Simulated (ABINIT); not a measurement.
Runs of ABINIT 10.8.3 (patched build) on InGaP2. The structure is trigonal, space group R3m (No. 160). The conventional cell has a = 4.055 Å, b = 4.055 Å, c = 19.903 Å, α = 90.00°, β = 90.00°, γ = 120.00°. In (site symmetry 3m) is surrounded by 4 P at 2.52 to 2.58 Å. Ga (site symmetry 3m) has 4 P at 2.38 to 2.45 Å as nearest neighbours. P (site symmetry 3m) is surrounded by 3 Ga at 2.45 Å and 1 In at 2.58 Å. P (site symmetry 3m) is surrounded by 1 Ga at 2.38 Å and 3 In at 2.52 Å. The cell comes from a database or a generator and needn't be the stable form of this composition.

```csv
level,potentials or basis,k mesh,cutoff (eV),fine-grid cutoff,mesh quality,gap on the mesh (eV),pressure (GPa),largest force (eV/Å)
TB-mBJ,JTH PAW LDA v2.0,4 × 4 × 4,707,1306.15 eV,coarse,1.49,-,-
PBEsol,JTH PAW PBE v2.0,8 × 8 × 8,599,1197.3 eV,not flagged,(c),-2.6,0.06
r2SCAN,JTH PAW PBE v2.0,6 × 6 × 6,707,1306.15 eV,not flagged,0.93,-2.2,0.06
LDA,JTH PAW LDA v2.0,8 × 8 × 8,599,1197.3 eV,not flagged,(b),(a),0.07
```

Alike in all rows: task band structure; no spin polarisation; cell as given; smearing fermi-dirac 0.05 eV.

Q: Estimate the missing entries.

A: (a) -4.4; (b) 0.35; (c) 0.47.

Caveats: some runs use coarse meshes; spin-orbit coupling is left out, which moves the levels of the heavy elements; the PAW data sets were made with another functional, which shifts forces and pressure a little (some runs); the constant c of TB-mBJ comes from the pseudo density here, which moves gaps by up to 0.3 eV between sets of potentials (some runs).

A k mesh can miss the band edges, and the runs leave out spin-orbit coupling on Ga, In.

Wall times with 4 atoms in the input: LDA band structure, 11 min; r2SCAN band structure, 11 min; PBEsol band structure, 11 min; TB-mBJ band structure, 39 min. They ran on one thread of AMD EPYC 9R45 (Zen 5) or Intel Xeon Platinum 8259CL (Skylake/Cascade Lake). Launch command: `abinit run.abi > log 2>&1`. The times give a sense of scale, and aren't a controlled comparison. The hosts were shared with other jobs.
